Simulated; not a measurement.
A sound run on MnHg (Pm-3m), field of 1000 T on the spins (DFT, PBE, PAW with the program's default frozen-core files, scalar-relativistic):

```yaml
crystal:
  lattice:
    - [3.315, 0.0, 0.0]
    - [0.0, 3.315, 0.0]
    - [0.0, 0.0, 3.315]
  atoms:
    - { symbol: Mn, position: [0.5, 0.5, 0.5], spin: 3.9 }
    - { symbol: Hg, position: [0.0, 0.0, 0.0] }
magnetization:
  spin_polarized: true
  magnetic_field: 1000
kpoints:
  mp_grid: { grid: [10, 10, 10] }
scf:
  occupations: { method: fermi_dirac, width: 0.1 }
  convergence: { dr2_threshold: 1.0e-10 }
  lower_state_search: "off"
hamiltonian:
  xc: pbe
  pseudopotentials: { kind: paw }
output:
  forces: true
  stress: true
  eigenvalues: true
```

It converged in 12 iterations. Site moments (μB): Mn1 3.90, Hg2 -0.01. Cell moment 3.96 μB. Pressure 0.82 GPa.

The input is then changed, output keys apart:

```diff
-  convergence: { dr2_threshold: 1.0e-10 }
+  convergence: { dr2_threshold: 0.0001 }
+basis:
+  ecutwfc: "400 eV"
```

What does the program do with it?

The run converged. Free energy -17711.8476 eV against -17711.8486 eV, cell moment 3.96 μB, pressure 0.82 GPa. The change did no harm here: the energy is that of the sound run to 1 meV per atom.
```
Warning: basis.ecutwfc = 400 eV is below the records' recommended 420 eV, and the density's cutoff is lower with it unless basis.ecutrho_ratio is high enough to keep the records' density cutoff: compare with a run at a higher cutoff
Warning: scf.convergence.dr2_threshold = 1e-4 eV is looser than this run's default, which is 1e-7 eV or tighter. The error in the forces grows as the threshold's square root, so leave the key out unless less accurate forces are enough
Warning: output.stress: scf.convergence.dr2_threshold = 1e-4 eV is looser than the 2e-10 eV advised for a printed stress (1e-10 eV for each atom of the cell: 2). What an SCF threshold leaves in a stress goes as its square root, and in the free energy as the threshold itself, and one threshold admits the most on a small cell: of the crystals measured, under no hybrid functional and no lock of the m …
Engine: dft
Pseudopotentials: kind: paw
Pseudopotential: Mn, paw, valence charge 15, recommended cutoff 420 eV (normal), Mn.paw
Pseudopotential: Hg, paw, valence charge 20, recommended cutoff 420 eV (normal), Hg.paw
Functional definition: PBE
  parameter kappa = 0.804
  parameter beta = 0.06672455060314922
  exchange = pbe_x(kappa = kappa, mu = beta*pi^2/3)
  correlation = pbe_c(beta = beta)
Crystal: 2 atoms, lattice volume = 36.429 Å³
Basis set: ecut = 400 eV, 691 PW (Γ), exchange–correlation on 48×48×48 points (8 copies of the dense FFT grid, shifted against one another)
Bands: 24, of which v1, the nominal top of the filled ones, is band 18 counted from 1 (17 counted from 0)
Symmetry: 48 space group operations
[...]
  Σ components = -17711.847623   (vs F -17711.847623, Δ=0.00e0)
--- Forces (eV/Å), atoms counted from 1 ---
  atom   1  Mn     0.00000000    -0.00000000     0.00000000
  atom   2  Hg     0.00000000    -0.00000000     0.00000000
  max |Σ_I F_I| component: 8.68e-30 eV/Å
--- Stress (GPa, compression-positive) ---
        0.824402       0.000000       0.000000
       -0.000000       0.824402       0.000000
        0.000000       0.000000       0.824402
  P = ⅓ Tr σ = 0.8244 GPa (8.244 kbar)
--- Band table (eV; the first three rows and the last of 112) ---
  k-point 0 ↑: bands = ["-99.3140", "-65.1960", "-47.7330", "-47.7330", "-47.7330", "-33.9452", "-33.9452", "-33.9452", "6.5343", "7.9346", "7.9346", "9.0800", "9.0800", "9.0800", "13.2586", "13.2586", "14.1262", "14.1262", "14.1262", "20.9992", "20.9992", "20.9992", "24.7584", "27.3049"]
  k-point 1 ↑: bands = ["-99.3140", "-65.1959", "-47.7342", "-47.7329", "-47.7329", "-33.9468", "-33.9451", "-33.9451", "6.6900", "7.9612", "8.0084", "9.0489", "9.0489", "9.0941", "13.2253", "13.2770", "14.0428", "14.0428", "14.1058", "19.8085", "21.2990", "21.2990", "25.3675", "27.3043"]
  k-point 2 ↑: bands = ["-99.3139", "-65.1957", "-47.7372", "-47.7327", "-47.7327", "-33.9509", "-33.9448", "-33.9448", "7.1160", "8.0324", "8.2474", "8.9684", "8.9684", "9.1316", "13.1362", "13.2976", "13.8442", "13.8442", "14.0517", "17.7754", "22.1343", "22.1343", "25.7732", "27.3035"]
  k-point 55 ↓: bands = ["-99.1650", "-60.9309", "-47.5912", "-47.5912", "-47.5912", "-29.7748", "-29.7748", "-29.7748", "8.2630", "8.2630", "8.2630", "9.8353", "9.8353", "14.7459", "14.7459", "14.7459", "16.6500", "18.2472", "18.2472", "21.8783", "21.8783", "21.8783", "21.9007", "21.9007"]
```

Run times: of two timed runs behind this (inputs of 2 atoms), the shorter needed 5.2 s of wall time and the longer 6.1 s, on one thread of Arm Neoverse V2. Launch command: `dft run input.yaml --threads 1 --pin off --max-ram 3072MiB --backend cpu --events-out ev --progress --plain --runs-dir out`. The hosts were shared, so the times are rough. The program was a development build.
